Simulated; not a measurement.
# GaNi3: how the settings move a single-point run

Aim: see which settings change the result for GaNi3, by how much, and at what cost.

Computed with an electronic-structure code (reference: DFT, PBE, PAW with the program's default frozen-core files, scalar-relativistic, unless a step's input says otherwise).

## Step 1: Starting point

Symmetry: Pm-3m, No. 221, cubic system. The conventional cell has a = 3.537 Å, b = 3.537 Å, c = 3.537 Å, α = 90.00°, β = 90.00°, γ = 90.00°. Ga (site symmetry m-3m) has 12 Ni at 2.50 Å in its first shell of neighbours. Around Ni (site symmetry 4/mmm) lie 4 Ga at 2.50 Å and 8 Ni at 2.50 Å.

Coordinates:

```cif
data_structure
_symmetry_space_group_name_H-M 'P 1'
_symmetry_Int_Tables_number 1
_cell_length_a 3.5365
_cell_length_b 3.5365
_cell_length_c 3.5365
_cell_angle_alpha 90.000
_cell_angle_beta 90.000
_cell_angle_gamma 90.000
_cell_volume 44.23
loop_
_atom_site_label
_atom_site_type_symbol
_atom_site_fract_x
_atom_site_fract_y
_atom_site_fract_z
_atom_site_occupancy
Ga1 Ga 0.00000 0.00000 0.00000 1
Ni1 Ni 0.50000 0.00000 0.50000 1
Ni2 Ni 0.00000 0.50000 0.50000 1
Ni3 Ni 0.50000 0.50000 0.00000 1
```

## Step 2: Reference

Input file input.yaml:

```yaml
crystal:
  lattice:
    - [3.5365384233, 0.0, 0.0]
    - [0.0, 3.5365384233, 0.0]
    - [0.0, 0.0, 3.5365384233]
  atoms:
    - { symbol: Ga, position: [0.0, 0.0, 0.0] }
    - { symbol: Ni, position: [0.5, 0.0, 0.5] }
    - { symbol: Ni, position: [0.0, 0.5, 0.5] }
    - { symbol: Ni, position: [0.5, 0.5, 0.0] }
magnetization:
  spin_polarized: true
  initial_magnetization: 0.0
  spin_locking: { lock_magnetization: hard }
kpoints:
  mp_grid: { grid: [8, 8, 8] }
scf:
  occupations: { method: fermi_dirac, width: 0.08 }
  lower_state_search: "off"
hamiltonian:
  xc: pbe
  pseudopotentials: { kind: paw }
output:
  forces: true
  stress: true
  eigenvalues: true
```

Command:

```bash
> dft run input.yaml --threads 2 --pin off --max-ram 6144MiB --backend cpu --events-out ev --progress --plain --runs-dir out
```

Excerpt of the output:

```text
[...]
Basis set: ecut = 420 eV, 847 PW (Γ), exchange–correlation on 48×48×48 points (8 copies of the dense FFT grid, shifted against one another)
[...]
k-points: 35 of 512
[...]
SCF iter   1: F=—  HF=-21303.898793 eV  |F-HF|=—  |Δ(HF+E_count)|=         —  Δρ=4.47e-2 (↑4.47e-2 ↓4.47e-2)  dr2=3.16e0  dr2_m=0.00e0  M=0.000 μB ∫|m|=0.000 μB  β_m=0.30  ethr=3.10e-3  ⟨swp⟩=5.8  Hψ=4702  notcnv=0  defer=19
preconditioner: auto → Kerker (q_TF=auto, 2.924 Å⁻¹)  [metal: Δε(μ)=0.041 eV  Ē_g=11.205 eV  σ=0.080 eV  W_gap=0.13  n_scr=18 (ndim 8)  ℏωp=36.6 eV  f_vac=0.000  D(μ)=4.44/eV (n_scr^D=56)]
[...]
SCF iter   2: F=—  HF=-21303.568715 eV  |F-HF|=—  |Δ(HF+E_count)|=   3.30e-1  Δρ=1.56e-2 (↑1.56e-2 ↓1.56e-2)  dr2=5.47e-1  dr2_m=0.00e0  M=0.000 μB ∫|m|=0.000 μB  β_m=0.35  ethr=3.10e-3  ⟨swp⟩=3.0  Hψ=2415  notcnv=0  defer=49
[...]
SCF iter   9: F=—  HF=-21303.308151 eV  |F-HF|=—  |Δ(HF+E_count)|=   7.07e-6  Δρ=1.66e-5 (↑1.66e-5 ↓1.66e-5)  dr2=2.86e-7  dr2_m=0.00e0  M=0.000 μB ∫|m|=0.000 μB  β_m=0.97  ethr=5.29e-9  ⟨swp⟩=2.1  Hψ=2244  notcnv=0  defer=48
SCF iter  10: F=-21303.308150 eV  HF=-21303.308151 eV  |F-HF|=1.24e-8  |Δ(HF+E_count)|=   8.16e-8  Δρ=4.84e-6 (↑4.84e-6 ↓4.84e-6)  dr2=2.24e-8  dr2_m=0.00e0  M=0.000 μB ∫|m|=0.000 μB  ethr=1.49e-10  ⟨swp⟩=9.3  Hψ=6231  notcnv=0
[...]
SCF converged after 10 iterations
[...]
Magnetization: 0.0000 μB (33.5000 up, 33.5000 down)
[...]
Free energy (F): -21303.308150 eV
[...]
E sigma→0 (E₀):  -21303.256693 eV
[...]
Fermi energy:    17.752404 (↑ 17.752404, ↓ 17.752404) eV
[...]
  P = ⅓ Tr σ = 7.9641 GPa (79.641 kbar)
[...]
```

Run time: 2.7 s. Hardware: 2 threads of Arm Neoverse V1, shared host; peak memory 0.38 GiB.

## Step 3: Changed: occupations.width 0.025, mixing.algorithm broyden, mixing.beta 0.1, xc rpbe

input.yaml: that of step 2 with these lines changed.

```diff
@@ -17,6 +17,7 @@
 scf:
-  occupations: { method: fermi_dirac, width: 0.08 }
+  occupations: { method: fermi_dirac, width: 0.025 }
   lower_state_search: "off"
+  mixing: { algorithm: broyden, beta: 0.1 }
 hamiltonian:
-  xc: pbe
+  xc: rpbe
   pseudopotentials: { kind: paw }
@@ -26 +27,5 @@
   eigenvalues: true
+  write_density: true
+  write_potential: true
+  elf: true
+  volumetric_format: npy
```

Command:

```bash
> dft run input.yaml --threads 2 --pin off --max-ram 6144MiB --backend cpu --events-out ev --progress --plain --runs-dir out
```

Output, shortened:

```text
Warning: output.stress: scf.convergence.dr2_threshold = 1e-7 eV (the SCF's general default) is looser than the 4e-10 eV advised for a printed stress (1e-10 eV for each atom of the cell: 4). What an SCF threshold leaves in a stress goes as its square root, and in the free energy as the [...]
Pseudopotentials: kind: paw
Pseudopotential: Ga, paw, valence charge 13, recommended cutoff 420 eV (normal)
Pseudopotential: Ni, paw, valence charge 18, recommended cutoff 420 eV (normal)
Functional definition: RPBE
[...]
Crystal: 4 atoms, lattice volume = 44.232 Å³
Basis set: ecut = 420 eV, 847 PW (Γ), exchange–correlation on 48×48×48 points (8 copies of the dense FFT grid, shifted against one another)
Bands: 41, of which v1, the nominal top of the filled ones, is band 34 counted from 1 (33 counted from 0)
Symmetry: 48 space group operations
Space group: Pm-3m (ITA 221), of the structure as read, at distance tolerance 3.5e-5 Å
k-points: 35 of 512
[...]
SCF iter   1: F=—  HF=-21324.377909 eV  |F-HF|=—  |Δ(HF+E_count)|=         —  Δρ=4.98e-2 (↑4.98e-2 ↓4.98e-2)  dr2=3.68e0  dr2_m=0.00e0  M=0.000 μB ∫|m|=0.000 μB  β_m=0.10  ethr=3.10e-3  ⟨swp⟩=5.4  Hψ=4817  notcnv=0
[...]
spin=Collinear: Kerker preconditioning applied to the charge; magnetization (m = ρ↑ − ρ↓) channel mixes plain (no charge-response kernel on spin).
[...]
SCF iter  19: F=-21323.743735 eV  HF=-21323.743735 eV  |F-HF|=1.20e-8  |Δ(HF+E_count)|=  3.24e-10  Δρ=1.38e-6 (↑1.38e-6 ↓1.38e-6)  dr2=1.40e-9  dr2_m=0.00e0  M=0.000 μB ∫|m|=0.000 μB  ethr=3.13e-11  ⟨swp⟩=6.3  Hψ=7465  notcnv=0
[...]
this state was not tested for a lower state beside it, because the mixer in use, unlike msr1, does not test its closes by its own steps (another_mixer; see scf.mixing.algorithm and scf.lower_state_search)
SCF converged after 19 iterations
Magnetization: 0.0000 μB (33.5000 up, 33.5000 down)
Absolute magnetization: 0.0000 μB (∫|ρ↑−ρ↓|)
Spin contamination: 0.0000 ħ² per cell (⟨S²⟩ above its minimum at these occupations)
Per-site moments (μB) at R_I (Å): [(0.0, 1.031542999179912), (0.0, 1.031542999179912), (0.0, 1.031542999179912), (0.0, 1.031542999179912)]
Free energy (F): -21323.743735 eV
[...]
E sigma→0 (E₀):  -21323.736799 eV
Entropy (-TS):   -0.013873 eV (-3.468 meV/atom)
Fermi energy:    17.870332 (↑ 17.870332, ↓ 17.870332) eV
[...]
--- Forces (eV/Å), atoms counted from 1 ---
  atom   1  Ga    -0.00000000     0.00000000    -0.00000000
  atom   2  Ni     0.00000000    -0.00000000    -0.00000000
  atom   3  Ni     0.00000000     0.00000000     0.00000000
  atom   4  Ni     0.00000000     0.00000000     0.00000000
[...]
--- Stress (GPa, compression-positive) ---
       12.986758       0.000000       0.000000
        0.000000      12.986758       0.000000
        0.000000       0.000000      12.986758
  P = ⅓ Tr σ = 12.9868 GPa (129.868 kbar)
--- Band table (eV; the first three rows and the last of 70) ---
[...]
```

Wall time 6 s (2 threads of Arm Neoverse V1, shared host); peak memory 0.38 GiB.

A change of functional puts the total energy on another scale; the pressure goes from 8.0 to 13.0 GPa. The smearing changed too.

## Step 4: All runs together

```
                                                                           run     ending   energy change  pressure (GPa)  gap (eV)  force (eV/Å)  cycles   time
                                                                     reference  converged               -             8.0      0.00          0.00      10  2.7 s
1: occupations.width 0.025, mixing.algorithm broyden, mixing.beta 0.1, xc rpbe  converged  not comparable            13.0      0.00          0.00      19    6 s
```

Times don't compare one to one where runs were asked for different outputs or read a saved state (see the inputs); cycles may leave out searches for a lower state.

Residual by cycle in the longest SCF loop of each run; runs are numbered as in the table. The quantity is the density residual dr2, in eV.

```
cycle  reference    run 1
    1       3.16     3.68
    3      0.457    0.372
    4      0.034    0.131
    6     4.6e-4  0.00748
    8     3.5e-6  0.00581
    9     2.9e-7   4.5e-4
   11          -   1.0e-4
   12          -   7.8e-6
   14          -   1.6e-5
   16          -   2.1e-8
   17          -   6.7e-8
   19          -   1.4e-9
```

A change of functional puts the total energy on another scale; the pressure goes from 8.0 to 13.0 GPa. The smearing changed too.
